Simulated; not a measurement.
**Si: the effect of functional**

The system is Si.

```
CELL_PARAMETERS angstrom
-2.41788 2.41788 1.35534
2.41788 -2.41788 1.35534
2.41788 2.41788 -1.35534
ATOMIC_POSITIONS crystal
Si 0.50000 0.50000 0.00000
Si 0.25000 0.75000 0.50000
```

This isn't the form of Si at room conditions, which is diamond.

The cell isn't the ideal one: volume scaled by 1.06.

Alike in all runs:

* Program: an electronic-structure code
* Task: single point
* Potentials or basis: all-electron LAPW, scalar-relativistic
* Basis error allowed: 0.001 eV/atom
* k mesh: 11 × 11 × 11
* Occupations: fermi-dirac, width 0.05 eV
* Spin: no spin polarisation

| functional | cutoff | pressure (GPa) |
| --- | --- | --- |
| LDA | 179 eV (chosen from the basis error) | -6.6 |
| PBEsol | 178 eV (chosen from the basis error) | -5.3 |
| r2SCAN | 178 eV (chosen from the basis error) | ? |

Problem. What does the run with functional r2SCAN give?

Solution. Pressure -3.8 GPa.

Wall times with 2 atoms in the input: LDA single point, 6.4 s; PBEsol single point, 7.1 s; r2SCAN single point, 8.7 s. They ran on one thread of AMD EPYC 7R43 (Zen 3). The times give a sense of scale, and aren't a controlled comparison. The hosts were shared, and the program was a development build.
